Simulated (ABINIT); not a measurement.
Runs of ABINIT 10.8.3 (patched build) on MnPt. It takes space group P4/mmm (No. 123, tetragonal). The conventional cell has a = 2.830 Å, b = 2.830 Å, c = 3.660 Å, α = 90.00°, β = 90.00°, γ = 90.00°. Pt (site symmetry 4/mmm) has 8 Mn at 2.71 Å and 4 Pt at 2.83 Å as nearest neighbours. Around Mn (site symmetry 4/mmm) lie 8 Pt at 2.71 Å and 4 Mn at 2.83 Å. 

```csv
level,potentials or basis,k mesh,cutoff (eV),fine-grid cutoff,gap on the mesh (eV),pressure (GPa),moment (μB)
PW91,JTH PAW PBE v2.0,9 × 9 × 7,844,1442.2 eV,none,(b),4.16
PBE,JTH PAW PBE v2.0,7 × 7 × 6,707,1306.15 eV,none,5.7,(c)
PBE,SPMS NC PBE v1.0,7 × 7 × 6,1088,-,none,6.3,(a)
revPBE,JTH PAW PBE v2.0,9 × 9 × 7,844,1442.2 eV,none,8.3,4.21
WC,JTH PAW PBE v2.0,9 × 9 × 7,844,1442.2 eV,none,-2.3,4.14
```

Alike in all rows: task single point; spin collinear, ferromagnetic start; cell as given; smearing fermi-dirac 0.05 eV.

Fill in the values left out.

(a) 4.33; (b) 4.9; (c) 4.25.

Caveats: the PAW data sets were made with another functional, which shifts forces and pressure a little (some runs).

A k mesh can miss the band edges, and the runs leave out spin-orbit coupling on Pt.

A gap of «none» marks a metal or a gap under the smearing width.

The runs don't all hold the same shells in valence.

Wall time of the runs with 2 atoms in the input: PBE single point (2 runs), 1.8 to 3.3 min each; WC single point, 4 min; revPBE single point, 4.1 min; PW91 single point, 4.9 min. They ran on one thread of Arm Neoverse V1. Launch command: `abinit run.abi > log 2>&1`. This isn't a like-for-like benchmark. The hosts were shared, so the times are rough.
